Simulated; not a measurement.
Input and command of a calculation (plane waves; scalar-relativistic PAW potentials unless the input names others):

```yaml
crystal:
  lattice:
    - [3.0731337775, 0.0, 0.0]
    - [-1.5365668888, 2.6614119205, 0.0]
    - [0.0, 0.0, 15.0787028652]
  atoms:
    - { symbol: Si, position: [0.0, 0.0, 0.1250287987] }
    - { symbol: Si, position: [0.0, 0.0, 0.6250287987] }
    - { symbol: Si, position: [0.3333333333, 0.6666666667, 0.2918191928] }
    - { symbol: Si, position: [0.6666666667, 0.3333333333, 0.7918191928] }
    - { symbol: Si, position: [0.3333333333, 0.6666666667, 0.9583134218] }
    - { symbol: Si, position: [0.6666666667, 0.3333333333, 0.4583134218] }
    - { symbol: C, position: [0.0, 0.0, -0.0003070527] }
    - { symbol: C, position: [0.0, 0.0, 0.4996929473] }
    - { symbol: C, position: [0.3333333333, 0.6666666667, 0.1668274463] }
    - { symbol: C, position: [0.6666666667, 0.3333333333, 0.6668274463] }
    - { symbol: C, position: [0.3333333333, 0.6666666667, 0.833318193] }
    - { symbol: C, position: [0.6666666667, 0.3333333333, 0.333318193] }
basis:
  ecutwfc: 420
kpoints:
  mp_grid: { grid: [12, 12, 2] }
hamiltonian:
  xc: pbe
  dispersion: d3bj
scf:
  occupations: { method: fermi_dirac, width: 0.3 }
  n_extra_bands: 0
  max_iter: 75
output:
  forces: true
  eigenvalues: true
  stress: true
```

```bash
dft run input.yaml --threads 2 --pin off --max-ram 5120MiB --backend cpu --events-out ev --progress --plain --runs-dir out
```

**Question.** Will this input run?

**Answer.** The program refuses it, because of too few bands (scf.n_extra_bands: not typed → 0). Also changed, but not at fault: scf.occupations: {"method": "gaussian", "width": 0.02} → {"method": "fermi_dirac", "width": 0.3}. With the sound run's settings it is accepted.

Abridged log:
```
Error: inconsistent input (scf.n_extra_bands, scf.occupations.method): n_bands = 24 leaves no empty band above the 24 bands per channel that the deck's 48 electrons occupy, and the occupations search for the Fermi level (a smearing at a finite width, or tetrahedra): a level found among occupied bands alone can fill a metal as an insulator; raise scf.n_extra_bands until at least 25 bands are solved (omitted, it auto-derives to 39) (see scf.n_extra_bands in the input reference)
```